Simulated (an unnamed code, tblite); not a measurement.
CaH₂O₂: GFN2-xTB, run from Python

These are simulated results from tblite 0.8.0, not measurements. The cell began as a measured structure and was relaxed with r2SCAN+rVV10 in plane waves (unnamed code). All runs are without spin polarisation.

The symmetry is P-3m1 (No. 164, trigonal); conventional cell a = 3.568 Å, c = 4.763 Å, 10.50 Å³ an atom. Around Ca lie 6 O at 2.36 Å; around H lie 1 O at 0.96 Å; around O lie 1 H at 0.96 Å and 3 Ca at 2.36 Å.

tblite solves periodic systems at the zone centre alone, so the script builds a cluster of 3×3×2 conventional cells (90 atoms), which folds in a coarse mesh of k points.

The script, run.py:

```python
import json
from ase import Atoms
from ase.build import make_supercell
from ase.units import Bohr, GPa, Hartree
from tblite.interface import Calculator

atoms = Atoms(['Ca', 'H', 'H', 'O', 'O'],
              cell=[[3.567665, 0.0, 0.0], [-1.783832, 3.089688, 0.0], [0.0, 0.0, 4.762898]],
              scaled_positions=[[-0.0, -0.0, 0.0], [0.333333, 0.666667, 0.55747], [0.666667, 0.333333, 0.44253], [0.333333, 0.666667, 0.759771], [0.666667, 0.333333, 0.240229]],
              pbc=True)
cluster = make_supercell(atoms, [[3, 0, 0], [0, 3, 0], [0, 0, 2]])
calc = Calculator('GFN2-xTB', cluster.numbers, cluster.positions / Bohr, lattice=cluster.cell[:] / Bohr, periodic=cluster.pbc)
calc.set('temperature', 0.02 / Hartree)
calc.set('max-iter', 150)
res = calc.singlepoint()
levels = res.get('orbital-energies') * Hartree
nv = round(res.get('orbital-occupations').sum() / 2)
cells = len(cluster) // len(atoms)
out = {'energy_per_cell': res.get('energy') * Hartree / cells, 'homo': levels[nv - 1], 'lumo': levels[nv],
       'stress': (-res.get('virial') * Hartree / cluster.get_volume() / GPa).tolist(), 'charges': res.get('charges')[:len(atoms)].tolist(), 'electrons': 2 * nv / cells}
json.dump(out, open('results.json', 'w'))
for key, value in out.items():
    print(key, value)
```

Command: `python run.py`.

What it printed:

```
------------------------------------------------------------
  cycle        total energy    energy error   density error
------------------------------------------------------------
      1     -164.5126536983  -1.6517038E+02   4.2764624E-01
      2     -173.0238047403  -8.5111510E+00   3.5405204E-01
      3     -174.6689882483  -1.6451835E+00   4.9411459E-01
      4     -174.7084992169  -3.9510969E-02   7.8788744E-01
      5     -172.1894064443   2.5190928E+00   7.7207041E-01
      6     -174.6145110958  -2.4251047E+00   2.3537028E-01
      7     -174.9604041156  -3.4589302E-01   1.8837660E-02
      8     -174.9607435354  -3.3941975E-04   4.8618444E-03
      9     -174.9608049993  -6.1463968E-05   3.0792133E-03
     10     -174.9607729776   3.2021706E-05   6.1203993E-03
     11     -174.9602846560   4.8832157E-04   1.0852428E-02
     12     -174.9604778950  -1.9323898E-04   8.6309222E-03
     13     -174.9608051241  -3.2722911E-04   2.3007035E-03
     14     -174.9608234513  -1.8327197E-05   6.4172015E-04
     15     -174.9608241814  -7.3010932E-07   1.1581265E-04
     16     -174.9608242236  -4.2149850E-08   8.8712785E-05
     17     -174.9608241953   2.8269028E-08   1.0953417E-04
     18     -174.9608241959  -5.4689053E-10   1.0499361E-04
     19     -174.9608242169  -2.1039483E-08   8.0671267E-05
     20     -174.9608241894   2.7463244E-08   1.0668901E-04
     21     -174.9608241833   6.1450010E-09   1.1024006E-04
     22     -174.9608242492  -6.5934415E-08   2.1117103E-05
     23     -174.9608242517  -2.5115980E-09   1.9231500E-06
------------------------------------------------------------

energy_per_cell -264.49591821419415
homo -13.67827099103452
lumo -12.288083731483098
stress [[-10.863193602878777, -0.00014590372133054376, -1.873701584288504e-05], [-0.0001459037213305475, -10.86334382932514, 1.1133658782413114e-05], [-1.8737015842666097e-05, 1.1133658782326174e-05, -7.8210190028034035]]
charges [0.4260836697307615, 0.31108205244671483, 0.31108152965068037, -0.5241216393757369, -0.5241228333614498]
electrons 16.0
```

The cycle table is in hartree for the whole cluster, and the lines after it are in eV (the energy for one cell). The printed stress is in GPa and positive in compression, and the pressure is its mean diagonal.

GFN2-xTB gives a gap of 1.39 eV. On the same cell, plane-wave PBE (unnamed code, 12×12×6 k points and the special points) gives a gap of 4.40 eV and r2SCAN a gap of 5.00 eV; on shared hosts these took about 6.2 and 14 core-seconds on the 5-atom cell. Semilocal gaps usually lie below measured ones. xTB was fitted to molecules, so gaps, charges and pressures of solids can be far off, and the gap also depends on the size of the cluster.

The same script was run on cells scaled at fixed shape and fractional coordinates:

```
volume (Å³/atom)  energy (meV/atom)  pressure (GPa, positive in compression)  gap (eV)
            9.24              -57.3                                    -3.84      1.87
            9.87              -34.6                                    -7.53      1.61
           10.50                0.0                                    -9.85      1.39
           11.13               41.7                                   -11.25      1.20
           11.76               87.7                                   -12.05      1.03
```

The minimum lies beyond the smallest of these volumes.

xTB was fitted mostly to molecules, and a small cluster samples few k points, so gaps, pressures and kinks along a curve can be far from a solid's.
